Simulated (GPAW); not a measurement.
# V (Im-3m) in GPAW: notebook

One crystal, V, is run at these levels: PBE, LDA, PBEsol; tasks: single point, relaxation of cell and atoms.

All numbers are computed with GPAW 26.7.0; they aren't measurements. Logs are shortened: lines on timing, memory, paths and dates and some standing lists are left out, and cuts for length are marked. The log counts tension as positive stress, the text compression.

## Step 1: Starting point

The structure is cubic, space group Im-3m (No. 229). Conventional cell: a = 3.029 Å, b = 3.029 Å, c = 3.029 Å, α = 90.00°, β = 90.00°, γ = 90.00°. V (site symmetry m-3m) is surrounded by 8 V at 2.62 Å.

## Step 2: Single point, PBE, collinear spin, ferromagnetic start

Contents of run.py:

```python
from ase.dft.bandgap import bandgap
from ase.io import read, write
from ase.units import GPa
from gpaw import GPAW, PW

atoms = read('POSCAR')
atoms.set_initial_magnetic_moments([2.0])

calc = GPAW(mode=PW(600),
            xc='PBE',
            kpts={'size': (12, 12, 12), 'gamma': True},
            occupations={'name': 'methfessel-paxton', 'order': 0, 'width': 0.011},
            nbands=15,
            convergence={'density': 1e-05, 'energy': 1e-05},
            maxiter=150,
            txt='gpaw.txt')
atoms.calc = calc
energy = atoms.get_potential_energy()
forces = atoms.get_forces()
stress = atoms.get_stress()
calc.write('gs.gpw')
write('result.traj', atoms)
print(f'Energy: {energy:.6f} eV')
print('Forces (eV/A):')
print(forces.round(4))
print('Stress (GPa):', (stress / GPa).round(3))
print('Moments:', calc.get_magnetic_moments().round(3))
print('Fermi level:', round(calc.get_fermi_level(), 4), 'eV')
print(f'Gap: {bandgap(calc)[0]:.4f} eV, direct: {bandgap(calc, direct=True)[0]:.4f} eV')
```

Contents of POSCAR:

```
V
1.0
   -1.5143500000      1.5143500000      1.5143500000
    1.5143500000     -1.5143500000      1.5143500000
    1.5143500000      1.5143500000     -1.5143500000
V
1
Direct
    0.0000000000      0.0000000000      0.0000000000
```

Potentials or basis: GPAW PAW data sets (gpaw-data 1.2.1), pw.

On the command line:

```
OMP_NUM_THREADS=1 python run.py
```

gpaw.txt:

```text
__  _  _
 | _ |_)|_||  |
 |__||  | ||/\| - 26.7.0

Input parameters:
  mode=PW(ecut=600.0),
  convergence={'density': 1e-05, 'energy': 1e-05},
  kpts=MonkhorstPack(size=(12, 12, 12), gamma=True),
  maxiter=150,
  nbands=15,
  occupations=Occupations(name='methfessel-paxton', order=0, width=0.011),
  xc=XC(name='PBE')

Diagonalizing LCAO Hamiltonian
Converting LCAO to pw mode

       V

Atoms  # Å, Bohr magnetons
|   | symbol |        x |        y |        z |    initial magnetic moments |
|---|--------|----------|----------|----------|-----------------------------|
| 0 |      V | 0.000000 | 0.000000 | 0.000000 | ( 0.0000,  0.0000,  2.0000) |

Unit cell  # Å
| periodic |         x |         y |         z |  lengths |     angles |
|----------|-----------|-----------|-----------|----------|------------|
|      yes | -1.514350 |  1.514350 |  1.514350 | 2.622931 | 109.471221 |
|      yes |  1.514350 | -1.514350 |  1.514350 | 2.622931 | 109.471221 |
|      yes |  1.514350 |  1.514350 | -1.514350 | 2.622931 | 109.471221 |

Number of symmetries: 48
Symmetry operations  # r_c * U_cc + t_c -> r_c
|    | kind |            matrix            |
|----|------|------------------------------|
|  0 |  σ   |  1, 1, 1,  0, 0,-1,  0,-1, 0 |
|  1 |  C4  |  1, 1, 1,  0, 0,-1, -1, 0, 0 |
|  2 |  C2  |  1, 1, 1,  0,-1, 0,  0, 0,-1 |
|  3 |  S6  |  1, 1, 1,  0,-1, 0, -1, 0, 0 |
|  4 |  S6  |  1, 1, 1, -1, 0, 0,  0, 0,-1 |
|  5 |  C4  |  1, 1, 1, -1, 0, 0,  0,-1, 0 |
|  6 |  E   |  1, 0, 0,  0, 1, 0,  0, 0, 1 |
|  7 |  σ   |  1, 0, 0,  0, 1, 0, -1,-1,-1 |
|  8 |  σ   |  1, 0, 0,  0, 0, 1,  0, 1, 0 |
|  9 |  C3  |  1, 0, 0,  0, 0, 1, -1,-1,-1 |
| 10 |  C3  |  1, 0, 0, -1,-1,-1,  0, 1, 0 |
| 11 |  σ   |  1, 0, 0, -1,-1,-1,  0, 0, 1 |
| 12 |  σ   |  0, 1, 0,  1, 0, 0,  0, 0, 1 |
| 13 |  C2  |  0, 1, 0,  1, 0, 0, -1,-1,-1 |
| 14 |  C3  |  0, 1, 0,  0, 0, 1,  1, 0, 0 |
| 15 |  S4  |  0, 1, 0,  0, 0, 1, -1,-1,-1 |
| 16 |  S4  |  0, 1, 0, -1,-1,-1,  1, 0, 0 |
| 17 |  C3  |  0, 1, 0, -1,-1,-1,  0, 0, 1 |
| 18 |  C3  |  0, 0, 1,  1, 0, 0,  0, 1, 0 |
| 19 |  S4  |  0, 0, 1,  1, 0, 0, -1,-1,-1 |
| 20 |  σ   |  0, 0, 1,  0, 1, 0,  1, 0, 0 |
| 21 |  C3  |  0, 0, 1,  0, 1, 0, -1,-1,-1 |
| 22 |  C2  |  0, 0, 1, -1,-1,-1,  1, 0, 0 |
| 23 |  S4  |  0, 0, 1, -1,-1,-1,  0, 1, 0 |
| 24 |  C4  |  0, 0,-1,  1, 1, 1,  0,-1, 0 |
| 25 |  σ   |  0, 0,-1,  1, 1, 1, -1, 0, 0 |
| 26 |  S6  |  0, 0,-1,  0,-1, 0,  1, 1, 1 |
| 27 |  C2  |  0, 0,-1,  0,-1, 0, -1, 0, 0 |
| 28 |  C4  |  0, 0,-1, -1, 0, 0,  1, 1, 1 |
| 29 |  S6  |  0, 0,-1, -1, 0, 0,  0,-1, 0 |
| 30 |  S6  |  0,-1, 0,  1, 1, 1,  0, 0,-1 |
| 31 |  C4  |  0,-1, 0,  1, 1, 1, -1, 0, 0 |
| 32 |  C4  |  0,-1, 0,  0, 0,-1,  1, 1, 1 |
| 33 |  S6  |  0,-1, 0,  0, 0,-1, -1, 0, 0 |
| 34 |  σ   |  0,-1, 0, -1, 0, 0,  1, 1, 1 |
| 35 |  C2  |  0,-1, 0, -1, 0, 0,  0, 0,-1 |
| 36 |  C2  | -1, 0, 0,  1, 1, 1,  0, 0,-1 |
| 37 |  S6  | -1, 0, 0,  1, 1, 1,  0,-1, 0 |
| 38 |  S6  | -1, 0, 0,  0, 0,-1,  1, 1, 1 |
| 39 |  C2  | -1, 0, 0,  0, 0,-1,  0,-1, 0 |
| 40 |  C2  | -1, 0, 0,  0,-1, 0,  1, 1, 1 |
| 41 |  i   | -1, 0, 0,  0,-1, 0,  0, 0,-1 |
| 42 |  S4  | -1,-1,-1,  1, 0, 0,  0, 1, 0 |
| 43 |  C3  | -1,-1,-1,  1, 0, 0,  0, 0, 1 |
| 44 |  C3  | -1,-1,-1,  0, 1, 0,  1, 0, 0 |
| 45 |  σ   | -1,-1,-1,  0, 1, 0,  0, 0, 1 |
| 46 |  S4  | -1,-1,-1,  0, 0, 1,  1, 0, 0 |
| 47 |  C2  | -1,-1,-1,  0, 0, 1,  0, 1, 0 |

BZ-sampling:
  Number of BZ points: 1728
  Number of IBZ points: 72

  Monkhorst-Pack size: [12, 12, 12]
  Monkhorst-Pack shift: [0.041666666666666664, 0.041666666666666664, 0.041666666666666664]

K-points  # in reciprocal-cell coordinates
|     |                                coordinates |     weight |
|-----|--------------------------------------------|------------|
|   0 | ( -0.00000000,  -0.00000000,  -0.00000000) | 0.00057870 |
|   1 | (  0.08333333,  -0.00000000,  -0.00000000) | 0.00694444 |
|   2 | (  0.08333333,   0.08333333,  -0.08333333) | 0.00347222 |
|   3 | (  0.16666667,  -0.00000000,  -0.08333333) | 0.01388889 |
|   4 | (  0.16666667,  -0.00000000,  -0.00000000) | 0.00694444 |
|   5 | (  0.16666667,   0.08333333,  -0.08333333) | 0.01388889 |
|   6 | (  0.16666667,   0.16666667,  -0.16666667) | 0.00347222 |
|   7 | (  0.25000000,  -0.08333333,  -0.08333333) | 0.00462963 |
|   8 | (  0.25000000,  -0.00000000,  -0.08333333) | 0.02777778 |
|   9 | (  0.25000000,  -0.00000000,  -0.00000000) | 0.00694444 |
| ... |                                            |            |
|  71 | (  0.50000000,   0.50000000,   0.50000000) | 0.00057870 |

Plane wave coefficients: 476
Cutoff: 600.0 eV

Spin-components: 2 (collinear spins)
Bands:           15
Projectors:      6
Spin-degeneracy: 1
Datatype:        complex128

Parallelization:
  kpt:    1
  domain: 1
  band:   1

Density:
  Valence electrons: 13.0
  Components: 2
  Grid points: [15 15 15]
  Charge: 0.0  # |e|

Potential:
  Grid points: [15 15 15]

species:
  V:
    name:    Vanadium
    Z:       23.0
    valence: 13
    core:    10
    charge:  0.0  # [|e|]
    compensation charges:
      type: gauss
      rc: 0.37  # [Å]
      lmax: 2
    cutoffs:
      filter: 2.14  # [Å]
      core: 0.96  # [Å]
    projectors
    | kind |    occ | energy [eV] | rcut [Å] |
    |------|--------|-------------|----------|
    |   3s |  2.000 |     -70.222 |    1.254 |
    |   4s |  2.000 |      -4.702 |    1.254 |
    |   3p |  6.000 |     -44.043 |    1.281 |
    |   4p |  0.000 |      -1.444 |    1.281 |
    |   3d |  3.000 |      -5.164 |    1.169 |
    |    d |        |      22.047 |    1.169 |

    Using partial waves for V as LCAO basis

Reference energy: -25820.495562  # eV

eigensolver:
  PPCG
  Converge bands: occupied
  niter=2

density mixing:
  MSR1-Mixer
  Pratt-step length: 0.05
  Maximum mixing coefficient: 0.75
  Old densities: 10
  SVD Regularization: 0.005
  Good broyden scale: 1.0
  Trust region scale: 1.0
  Backstep threshold: 4.0
  History deletion threshold: 6.0
  Fourier metric: weight=20.0, sigma=0.015

occupation numbers:
  Methfessel-Paxton:
    width: 0.0110  # eV
    order: 0

poisson solver:
  ecut: 4800.0  # eV

xc functional:
  name: PBE with 2 nearest neighbor stencil

convergence criteria:
- Maximum integral of absolute [dens]ity change: 1e-05 electrons / valence electron
- Maximum [total energy] change in last 3 cyles: 1e-05 eV / valence electron
- Maximum integral of absolute [eigenst]ate change: 4e-08 eV^2 / valence electron
maximum number of iterations: 150

SCF iterations
|iter     | |      energy | eigst |  dens |  magmom |
|---------|-|-------------|-------|-------|---------|
|iter:   1| |   -8.465141 | +0.28 |       |  +2.0071|
|iter:   2| |   -8.396120 | -2.55 | -0.81 |  +1.9463|
|iter:   3| |   -8.416386 | -1.89 | -0.85 |  +1.1493|
|iter:   4| |   -8.468391 | -3.37 | -1.35 |  +0.8559|
|iter:   5| |   -8.487564 | -3.50 | -1.67 |  +0.5779|
|iter:   6| |   -8.490027 | -4.67 | -2.13 |  +0.4717|
|iter:   7| |   -8.492168 | -4.50 | -2.46 |  +0.3972|
|iter:   8| |   -8.496866 | -4.37 | -2.09 |  +0.2660|
|iter:   9| |   -8.491826 | -4.20 | -2.19 |  +0.4014|
|iter:  10| |   -8.491842 | -4.83 | -2.16 |  +0.4083|
|iter:  11| |   -8.494675 | -4.80 | -2.11 |  +0.3409|
|iter:  12| |   -8.495556 | -3.31 | -2.10 |  -0.0457|
|iter:  13| |   -8.498668 | -3.90 | -2.17 |  -0.0175|
|iter:  14| |   -8.499922 | -4.86 | -2.70 |  +0.1029|
|iter:  15| |   -8.499737 | -4.83 | -2.97 |  +0.1560|
|iter:  16| |   -8.499926 | -5.15 | -2.74 |  +0.1406|
|iter:  17| |   -8.499981 | -5.00 | -2.90 |  +0.0993|
|iter:  18| |   -8.499991c| -5.91 | -3.49 |  +0.1011|
|iter:  19| |   -8.499992c| -6.57 | -3.94 |  +0.1048|
|iter:  20| |   -8.499992c| -7.59c| -4.47 |  +0.1042|
|iter:  21| |   -8.499992c| -8.28c| -5.02c|  +0.1040|

Converged in 21 steps
Energy contributions relative to reference atoms: (reference = -25820.495562)

Energy contributions:
  Kinetic:          -3.520198
  Coulomb:           2.391583
  Zero:              0.144383
  External:          0.000000
  Xc:               -7.515690
  Entropy:          -0.000140
  Spinorbit:         0.000000
  ----------------------------
  Free energy:      -8.500062
  Extrapolated:     -8.499992

dipole moment: (-3.666530, -3.666530, -3.666530)  # |e|*Ang

Total magnetic moment: (0.000000, 0.000000, 0.104041)

Local magnetic moments
|        x |        y |        z |
|----------|----------|----------|
| 0.000000 | 0.000000 | 0.087054 |  # V    0

Fermi level: 9.081
Eigenvalues  # (at kpt = [-0.000, -0.000, -0.000])
| band index |      eig [eV] | occ [0-1] |      eig [eV] | occ [0-1] |
|------------|---------------|-----------|---------------|-----------|
|          0 |       -54.696 |     1.000 |       -54.611 |     1.000 |
|          1 |       -28.062 |     1.000 |       -27.977 |     1.000 |
|          2 |       -28.062 |     1.000 |       -27.977 |     1.000 |
|          3 |       -28.062 |     1.000 |       -27.977 |     1.000 |
|          4 |         2.601 |     1.000 |         2.651 |     1.000 |
|          5 |         9.475 |     0.000 |         9.579 |     0.000 |
|          6 |         9.475 |     0.000 |         9.579 |     0.000 |
|          7 |         9.475 |     0.000 |         9.579 |     0.000 |
|          8 |        11.414 |     0.000 |        11.465 |     0.000 |
|          9 |        11.414 |     0.000 |        11.465 |     0.000 |
|         10 |        29.584 |     0.000 |        29.627 |     0.000 |
|         11 |        29.584 |     0.000 |        29.627 |     0.000 |
|         12 |        29.584 |     0.000 |        29.627 |     0.000 |
|        ... |               |           |               |           |
|         14 |        35.919 |     0.000 |        35.935 |     0.000 |

No gap
No difference between direct/indirect transitions

Forces  # eV/Ang
|       x |       y |       z |
|---------|---------|---------|
| 0.00000 | 0.00000 | 0.00000 |  # V    0

Stress tensor  # eV/Ang^3
|        x |         y |         z |
|----------|-----------|-----------|
| 0.025997 |  0.000000 |  0.000000 |
| 0.000000 |  0.025997 | -0.000000 |
| 0.000000 | -0.000000 |  0.025997 |

# Writing to gs.gpw (mode='')
```

It took 29 s on 1 thread of Intel Xeon Platinum 8488C (Sapphire Rapids), shared host; peak memory 0.15 GiB.

Results:

| Item | Value |
| --- | --- |
| Free energy | -8.5001 eV |
| Pressure | -4.2 GPa |
| Band gap on the k mesh | none (metal or under the smearing width) |
| Net moment | 0.10 μB per cell |
| Site moments | V +0.09 μB |

## Step 3: Relaxation of cell and atoms, PBE, collinear spin, ferromagnetic start

Contents of run.py:

```python
from ase import Atoms
from ase.filters import FrechetCellFilter
from ase.io import write
from ase.optimize import BFGS
from gpaw import GPAW, PW

atoms = Atoms(['V'],
              cell=[[-1.51435, 1.51435, 1.51435],
                    [1.51435, -1.51435, 1.51435],
                    [1.51435, 1.51435, -1.51435]],
              scaled_positions=[[0.0, 0.0, 0.0]],
              pbc=True)
atoms.set_initial_magnetic_moments([2.0])

calc = GPAW(mode=PW(600),
            xc='PBE',
            kpts={'size': (12, 12, 12), 'gamma': True},
            occupations={'name': 'fermi-dirac', 'width': 0.05},
            nbands=15,
            convergence={'density': 1e-05, 'forces': 0.0001},
            maxiter=150,
            txt='gpaw.txt')
atoms.calc = calc
opt = BFGS(FrechetCellFilter(atoms), trajectory='relax.traj', logfile='-')
done = opt.run(fmax=0.02, steps=100)
calc.write('gs.gpw')
write('result.traj', atoms)
print('Converged:', done)
print('Cell:', atoms.cell.cellpar().round(4))
print('Volume:', round(atoms.get_volume(), 4))
print(atoms.get_scaled_positions().round(5))
```

Potentials or basis: GPAW PAW data sets (gpaw-data 1.2.1), pw.

On the command line:

```
OMP_NUM_THREADS=1 python run.py
```

gpaw.txt:

```text
__  _  _
 | _ |_)|_||  |
 |__||  | ||/\| - 26.7.0

Input parameters:
  mode=PW(ecut=600.0),
  convergence={'density': 1e-05, 'forces': 0.0001},
  kpts=MonkhorstPack(size=(12, 12, 12), gamma=True),
  maxiter=150,
  nbands=15,
  occupations=Occupations(name='fermi-dirac', width=0.05),
  xc=XC(name='PBE')

Diagonalizing LCAO Hamiltonian
Converting LCAO to pw mode

       V

Atoms  # Å, Bohr magnetons
|   | symbol |        x |        y |        z |    initial magnetic moments |
|---|--------|----------|----------|----------|-----------------------------|
| 0 |      V | 0.000000 | 0.000000 | 0.000000 | ( 0.0000,  0.0000,  2.0000) |

Unit cell  # Å
| periodic |         x |         y |         z |  lengths |     angles |
|----------|-----------|-----------|-----------|----------|------------|
|      yes | -1.514350 |  1.514350 |  1.514350 | 2.622931 | 109.471221 |
|      yes |  1.514350 | -1.514350 |  1.514350 | 2.622931 | 109.471221 |
|      yes |  1.514350 |  1.514350 | -1.514350 | 2.622931 | 109.471221 |
[... 163 lines left out ...]
SCF iterations
|iter     | |      energy | eigst |  dens |force |  magmom |
|---------|-|-------------|-------|-------|------|---------|
|iter:   1| |   -8.465891 | +0.28 |       |      |  +2.0071|
|iter:   2| |   -8.396941 | -2.55 | -0.81 |      |  +1.9470|
|iter:   3| |   -8.409273 | -1.95 | -0.85 |      |  +1.1869|
|iter:   4| |   -8.470808 | -3.47 | -1.33 |      |  +0.8441|
|iter:   5| |   -8.490071 | -3.48 | -1.62 |      |  +0.5144|
|iter:   6| |   -8.493952 | -4.51 | -2.09 |      |  +0.3821|
|iter:   7| |   -8.499592 | -3.43 | -2.24 |      |  +0.1064|
|iter:   8| |   -8.499913c| -4.58 | -2.79 |      |  +0.0918|
|iter:   9| |   -8.500127c| -4.15 | -3.01 |      |  +0.0352|
|iter:  10| |   -8.500144c| -5.52 | -3.36 |      |  +0.0141|
|iter:  11| |   -8.500147c| -6.13 | -3.79 |      |  +0.0039|
|iter:  12| |   -8.500147c| -7.01 | -4.31 |      |  +0.0005|
|iter:  13| |   -8.500147c| -7.58c| -5.01c|      |  -0.0003|
|iter:  14| |   -8.500147c| -8.05c| -5.38c|-24.08c|  -0.0001|

Converged in 14 steps
Energy contributions relative to reference atoms: (reference = -25820.495562)

Energy contributions:
  Kinetic:          -3.576638
  Coulomb:           2.470901
  Zero:              0.144636
  External:          0.000000
  Xc:               -7.530151
  Entropy:          -0.017792
  Spinorbit:         0.000000
  ----------------------------
  Free energy:      -8.509043
  Extrapolated:     -8.500147
[... 30 lines left out ...]
No gap
No difference between direct/indirect transitions

[... 196 lines left out ...]
|iter:   4| |   -8.504174c| -6.71 | -3.22 |      |  -0.0001|
|iter:   5| |   -8.504229c| -6.39 | -3.43 |      |  -0.0001|
|iter:   6| |   -8.504230c| -8.00c| -4.34 |      |  -0.0000|
|iter:   7| |   -8.504230c| -8.63c| -4.61 |      |  -0.0000|
|iter:   8| |   -8.504230c|-10.42c| -5.93c|      |  -0.0000|
|iter:   9| |   -8.504230c|-10.46c| -6.13c|-25.61c|  -0.0000|

Converged in 9 steps
Energy contributions relative to reference atoms: (reference = -25820.495562)

Energy contributions:
  Kinetic:          -2.869627
  Coulomb:           1.956923
  Zero:              0.145819
  External:          0.000000
  Xc:               -7.728490
  Entropy:          -0.017710
  Spinorbit:         0.000000
  ----------------------------
  Free energy:      -8.513085
  Extrapolated:     -8.504230
[... 30 lines left out ...]
No gap
No difference between direct/indirect transitions

Stress tensor  # eV/Ang^3
|        x |        y |        z |
|----------|----------|----------|
| 0.009917 | 0.000000 | 0.000000 |
| 0.000000 | 0.009917 | 0.000000 |
| 0.000000 | 0.000000 | 0.009917 |

Forces  # eV/Ang
|        x |        y |        z |
|----------|----------|----------|
| -0.00000 | -0.00000 | -0.00000 |  # V    0

Interpolating wave functions to new cell

       V

Atoms  # Å, Bohr magnetons
|   | symbol |         x |         y |        z |    initial magnetic moments |
|---|--------|-----------|-----------|----------|-----------------------------|
| 0 |      V | -0.000000 | -0.000000 | 0.000000 | ( 0.0000,  0.0000, -0.0000) |

Unit cell  # Å
| periodic |         x |         y |         z |  lengths |     angles |
|----------|-----------|-----------|-----------|----------|------------|
|      yes | -1.501729 |  1.501729 |  1.501729 | 2.601071 | 109.471221 |
|      yes |  1.501729 | -1.501729 |  1.501729 | 2.601071 | 109.471221 |
|      yes |  1.501729 |  1.501729 | -1.501729 | 2.601071 | 109.471221 |
[... 163 lines left out ...]
SCF iterations
|iter     | |      energy | eigst |  dens |force |  magmom |
|---------|-|-------------|-------|-------|------|---------|
|iter:   1| |   -8.505957 | -2.20 |       |      |  -0.0000|
|iter:   2| |   -8.505650 | -5.17 | -2.45 |      |  -0.0000|
|iter:   3| |   -8.504784c| -4.74 | -2.51 |      |  -0.0000|
|iter:   4| |   -8.504811c| -7.20 | -3.47 |      |  -0.0000|
|iter:   5| |   -8.504827c| -6.88 | -3.67 |      |  -0.0000|
|iter:   6| |   -8.504828c| -7.80c| -4.58 |      |  -0.0000|
|iter:   7| |   -8.504828c| -7.59c| -4.86 |      |  -0.0000|
|iter:   8| |   -8.504828c| -8.91c| -6.20c|      |  -0.0000|
|iter:   9| |   -8.504828c| -9.29c| -6.38c|-25.89c|  -0.0000|

Converged in 9 steps
Energy contributions relative to reference atoms: (reference = -25820.495562)

Energy contributions:
  Kinetic:          -2.456960
  Coulomb:           1.658522
  Zero:              0.146486
  External:          0.000000
  Xc:               -7.844028
  Entropy:          -0.017696
  Spinorbit:         0.000000
  ----------------------------
  Free energy:      -8.513676
  Extrapolated:     -8.504828
[... 30 lines left out ...]
No gap
No difference between direct/indirect transitions

Stress tensor  # eV/Ang^3
|         x |         y |         z |
|-----------|-----------|-----------|
| -0.000218 |  0.000000 |  0.000000 |
|  0.000000 | -0.000218 | -0.000000 |
|  0.000000 | -0.000000 | -0.000218 |

Forces  # eV/Ang
|       x |        y |       z |
|---------|----------|---------|
| 0.00000 | -0.00000 | 0.00000 |  # V    0

# Writing to gs.gpw (mode='')
```

It took 40 s on 1 thread of Intel Xeon Platinum 8488C (Sapphire Rapids), shared host; peak memory 0.19 GiB.

What came out:

```yaml
Free_energy: -8.5137 eV
Relaxed_volume: 13.55 Å³/atom
Relaxed_cell: a = 2.601 Å, b = 2.601 Å, c = 2.601 Å, α = 109.47°, β = 109.47°, γ = 109.47°
Space_group_after_relaxing_to_0.05_Å: Im-3m (No. 229)
Energy_gained_by_relaxing: 4.7 meV/atom
Ionic_steps: 3
Pressure_after_relaxing: 0.0 GPa
Band_gap_on_the_k_mesh: none (metal or under the smearing width)
Net_moment: 0.00 μB per cell
```

The path:
```tsv
step	energy change (eV)	largest force (eV/Å)	pressure (GPa)	volume (Å³)
1	0.0000	0.0000	-4.30	13.89
2	-0.0041	0.0000	-1.59	13.67
3	-0.0047	0.0000	0.03	13.55
```

Final structure:
```
V
1.0
    -1.50173    1.50173    1.50173
     1.50173   -1.50173    1.50173
     1.50173    1.50173   -1.50173
V
1
Direct
  0.00000 0.00000 0.00000
```

Caveat: each step starts from the last one's moments, so a moment once lost doesn't come back; the real-space grid changes only in steps as the cell moves.

(Continued in part 2 of 2.)
